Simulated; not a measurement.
TaSe2:

```
Ta Se
1.0
     3.50985    0.00000    0.00000
    -1.75492    3.03962    0.00000
     0.00000    0.00000    6.59960
Ta Se
1 2
Direct
  0.00000 0.00000 0.00000
  0.33333 0.66667 0.24661
  0.66667 0.33333 0.75339
```

The cell is a database's computed one.

Base run:

```yaml
Program: an electronic-structure code
Functional: PBEsol
Potentials_or_basis: all-electron LAPW, scalar-relativistic
Cutoff: 271 eV (chosen from the basis error)
Basis_error_allowed: 0.002 eV/atom
k_mesh: 9 × 9 × 4
Occupations: fermi-dirac, width 0.05 eV
Spin: no spin polarisation
Hubbard_terms: Ta d U = 2 eV
```

Its results: band gap on the k mesh none (metal or under the smearing width); pressure -1.7 GPa; largest force 0.068 eV/Å.

**Question.** The run is repeated on the same cell with these changes: hubbard terms from Ta d U = 2 eV to Ta d U = 6 eV. What comes out?

**Answer.** Band gap on the k mesh none (metal or under the smearing width); pressure 0.3 GPa; largest force 0.126 eV/Å.

Caveats: U is the effective U less J, on atomic orbitals that reach past the spheres; this functional lacks dispersion, which binds the layers, so the pressure and a relaxed spacing across them are unreliable; U without spin polarisation on a metal has little footing.

Of two timed runs behind this (inputs of 3 atoms), the shorter needed 46 s of wall time and the longer 48 s, on 2 threads of Intel Xeon at 2.5 GHz (Skylake/Cascade Lake). Launch command: `dft run input.yaml --threads 2 --pin off --max-ram 8192MiB --backend cpu --events-out ev --progress --plain --runs-dir out`. The hosts were shared, so the times are rough. The program was a development build.
